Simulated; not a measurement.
TaO2:

```
Ta O
1.0
     5.00715    0.00000    0.00000
     0.00000    5.00715    0.00000
     0.00000    0.00000    2.87610
Ta O
2 4
Direct
  0.50000 0.50000 0.00000
  0.00000 0.00000 0.50000
  0.78528 0.78528 0.00000
  0.21472 0.21472 0.00000
  0.28528 0.71472 0.50000
  0.71472 0.28528 0.50000
```

The cell comes from a database or a generator and needn't be the stable form of this composition.

```yaml
Program: an electronic-structure code
Task: relaxation of cell and atoms
Functional: PBEsol
Potentials_or_basis: built-in PAW
Cutoff: "420 eV (not typed: the program's choice for these potentials)"
k_mesh: 6 × 6 × 9
Occupations: fermi-dirac, width 0.05 eV
Spin: no spin polarisation
```

At the start: volume 12.02 Å³/atom.

Task: How do energy, volume and symmetry change on relaxing?

Result: It ends after 8 steps and the volume is 11.65 Å³/atom (-3.1 %); space group P4_2/mnm (No. 136, to 0.05 Å).

The path:
```
step  energy change (eV)  largest force (eV/Å)  volume (Å³)
   1              0.0000                0.3358        72.11
   2             -0.0784                0.0872        69.43
   3             -0.0797                0.0626        69.93
   4             -0.0800                0.0115        69.94
   5             -0.0801                0.0000        69.94
   6             -0.0719                0.0002        69.94
   7             -0.0722                0.0003        69.89
   8             -0.0720                0.0003        69.89
```

Final structure:
```
CELL_PARAMETERS angstrom
4.94317 0.00000 0.00000
0.00000 4.94317 0.00000
0.00000 0.00000 2.86019
ATOMIC_POSITIONS crystal
Ta 0.50000 0.50000 0.00000
Ta 0.00000 0.00000 0.50000
O 0.78756 0.78756 0.00000
O 0.21244 0.21244 0.00000
O 0.28756 0.71244 0.50000
O 0.71244 0.28756 0.50000
```

Caveat: the plane-wave basis is chosen anew once the cell has moved, so the energies of steps on either side of that aren't comparable; the pressure holds a Pulay correction of +0.7 GPa for the finite cutoff; the PAW data sets come from PBE, with cores solved anew for the run's functional, which leaves a small shift of forces and pressure.

Run time: a run of the PBEsol cell relaxation behind this (6 atoms in its input) took 59 s of wall time on one thread of Intel Xeon at 2.3 GHz, with a peak memory of 0.45 GiB. Launch command: `dft run input.yaml --threads 1 --pin off --max-ram 3584MiB --backend cpu --events-out ev --progress --plain --runs-dir out`. The host was shared, so the time is rough. The program was a development build.
